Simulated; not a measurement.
An input for H2SeO4

```yaml
crystal:
  lattice:
    - [4.6233, 0.0, 0.0]
    - [0.0, 8.1807, 0.0]
    - [0.0, 0.0, 8.5416]
  atoms:
    - { symbol: H, position: [0.1876285926, 0.2731905074, 0.2928479443] }
    - { symbol: H, position: [0.6876285926, 0.2268094926, 0.7071520557] }
    - { symbol: H, position: [0.3123714074, 0.7268094926, 0.7928479443] }
    - { symbol: H, position: [0.8123714074, 0.7731905074, 0.2071520557] }
    - { symbol: H, position: [0.7388905009, 0.5410157973, 0.4901724532] }
    - { symbol: H, position: [0.2388905009, 0.9589842027, 0.5098275468] }
    - { symbol: H, position: [0.7611094991, 0.4589842027, -0.0098275468] }
    - { symbol: H, position: [0.2611094991, 0.0410157973, 1.0098275468] }
    - { symbol: Se, position: [0.185716291, 0.5385518431, 0.377036162] }
    - { symbol: Se, position: [0.685716291, 0.9614481569, 0.622963838] }
    - { symbol: Se, position: [0.314283709, 0.4614481569, 0.877036162] }
    - { symbol: Se, position: [0.814283709, 0.0385518431, 0.122963838] }
    - { symbol: O, position: [0.3416131357, 0.355636902, 0.3252239266] }
    - { symbol: O, position: [0.8416131357, 0.144363098, 0.6747760734] }
    - { symbol: O, position: [0.1583868643, 0.644363098, 0.8252239266] }
    - { symbol: O, position: [0.6583868643, 0.855636902, 0.1747760734] }
    - { symbol: O, position: [0.9284858015, 0.4791836476, 0.5119691772] }
    - { symbol: O, position: [0.4284858015, 0.0208163524, 0.4880308228] }
    - { symbol: O, position: [0.5715141985, 0.5208163524, 0.0119691772] }
    - { symbol: O, position: [0.0715141985, 0.9791836476, 0.9880308228] }
    - { symbol: O, position: [0.4508767449, 0.6372520407, 0.4606715854] }
    - { symbol: O, position: [0.9508767449, 0.8627479593, 0.5393284146] }
    - { symbol: O, position: [0.0491232551, 0.3627479593, 0.9606715854] }
    - { symbol: O, position: [0.5491232551, 0.1372520407, 0.0393284146] }
    - { symbol: O, position: [0.034936797, 0.6268459047, 0.2267682831] }
    - { symbol: O, position: [0.534936797, 0.8731540953, 0.7732317169] }
    - { symbol: O, position: [0.465063203, 0.3731540953, 0.7267682831] }
    - { symbol: O, position: [0.965063203, 0.1268459047, 0.2732317169] }
kpoints:
  mp_grid: { grid: [5, 3, 3] }
scf:
  occupations: { method: fermi_dirac, width: 0.02 }
  mixing_beta: 60
  max_iter: 80
hamiltonian:
  xc: pbe
  pseudopotentials: { kind: paw }
output:
  forces: true
  stress: true
  populations: true
  efg:
    quadrupole_moments_barn: { H: 0.00285783, O: -0.02558 }
    contact_densities: true
```

```sh
dft run input.yaml --threads 4 --pin off --max-ram 8192MiB --backend cpu --events-out ev --progress --plain --runs-dir out
```

Question: Does this calculation finish, and if not, why?

Answer: The program refused the input. The input holds a keyword of another program. The program says:

```
Error: YAML parse error: error: line 39 column 3: unknown field `mixing_beta`, expected one of max_iter, algorithm, n_extra_bands, self_checks, convergence, lower_state_search, omitted_lower_state_checks, lower_solution_reach, mixing, occupations, eigensolver, initial_density, exx
  --> <input>:39:3
   |
37 | scf:
38 |   occupations: { method: fermi_dirac, width: 0.02 }
39 |   mixing_beta: 60
   |   ^ unknown field `mixing_beta`, expected one of max_iter, algorithm, n_extra_bands, self_checks, convergence, lower_state_search, omitted_lower_state_checks, lower_solution_reach, mixing, occupations, eigensolver, initial_density, exx
40 |   max_iter: 80
41 | hamiltonian:
   |
```

Against a sound input the change was `scf.mixing_beta`: not typed → 60; `scf.max_iter`: not typed → 80.

With the sound settings the run converges and gives V_zz (10²¹ V/m²) H1 2.50 (η 0.17), H5 2.23 (η 0.17), Se -7.59 (η 0.62), O13 16.07 (η 0.90), O17 16.09 (η 0.84), O21 18.68 (η 0.15), among others; a site carries the number of its first atom in the input. These hold for the positions as typed, which a relaxation reached.
